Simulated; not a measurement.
## Magnetic states of Mn$_{3}$GeC

```xyz
10
Lattice="-2.6900 2.6900 4.0340 2.6900 -2.6900 4.0340 2.6900 2.6900 -4.0340" Properties=species:S:1:pos:R:3 pbc="T T T"
Mn    1.0760    3.7660    0.0000
Mn    1.6140    1.0760    0.0000
Mn    1.6140   -1.0760    4.0340
Mn    1.0760    1.6140    4.0340
Mn    0.0000    0.0000    2.0170
Mn    0.0000    0.0000    6.0510
Ge    0.0000    2.6900    2.0170
Ge    2.6900    0.0000    2.0170
C     0.0000    0.0000    0.0000
C     0.0000    0.0000    4.0340
```

All energies were calculated with an electronic-structure code (PBE; 420 eV; 6×6×6 Γ-centred mesh; fermi-dirac occupations of width 0.050 eV). The atoms are fixed and numbered as listed; spin is collinear, without spin-orbit coupling.

The cycle has several fixed points for this cell. Moments (μB):

| state | Mn1 | Mn2 | Mn3 | Mn4 | Mn5 | Mn6 | other atoms together | size of the net moment a cell |
| --- | --- | --- | --- | --- | --- | --- | --- | --- |
| A | 0.00 | 0.00 | 0.00 | 0.00 | 0.00 | 0.00 | 0.00 | 0.00 |
| B | 1.61 | 1.61 | -1.61 | -1.61 | 2.14 | -2.14 | 0.00 | 0.00 |
| C | 1.51 | 1.51 | 1.51 | 1.51 | 1.98 | 1.98 | -0.58 | 10.54 |
| D | 1.56 | -1.56 | 1.56 | -1.56 | 1.74 | -1.74 | 0.00 | 0.00 |
| E | 1.54 | 1.54 | 1.54 | 1.54 | -2.06 | -2.06 | -0.11 | 2.28 |

Site moments are taken in small spheres that don't touch (radius about 0.4 of the atom's shortest bond), so those of the magnetic atoms read low, and they needn't add up to the net moment. State A was run without spin polarisation.

**Question.** Rank the states by energy at zero smearing.

**Answer.** State E (antiparallel, not compensated) is lowest; C (parallel moments) lies 46 meV above it, D (antiparallel, compensated) lies 54 meV above it, B (antiparallel, compensated) lies 66 meV above it, A (without moments) lies 140 meV above it, all counted an atom of the cell.

**Question.** What does magnetism gain here?

**Answer.** 140 meV an atom of the cell, or 233 meV for each Mn atom, against state A, which has none. In a metal like this the level decides whether moments form at all, so this is no ordering energy.

Of 5 runs begun from atoms with typed moments, each in a different pattern, 2 ended in state E: one start isn't enough to call a state the ground state.

The cell is that of a Crystallography Open Database entry, unchanged.

Caveats: only orders that fit this cell and collinear spins were tried, so the true order may need a larger cell or canted moments; atoms and cell are not relaxed, and each state would relax in its own way; the k mesh is coarse, so differences of a few meV are uncertain where a state is a metal; at this level the entry's cell stands at -7 GPa (positive in compression); one start a pattern, so a lower state of the same pattern may exist; the nearest magnetic atoms form triangles, which frustrates antiparallel coupling, so the true order may be non-collinear or need another cell; the atoms stand off equilibrium, with forces up to 0.5 eV/Å.
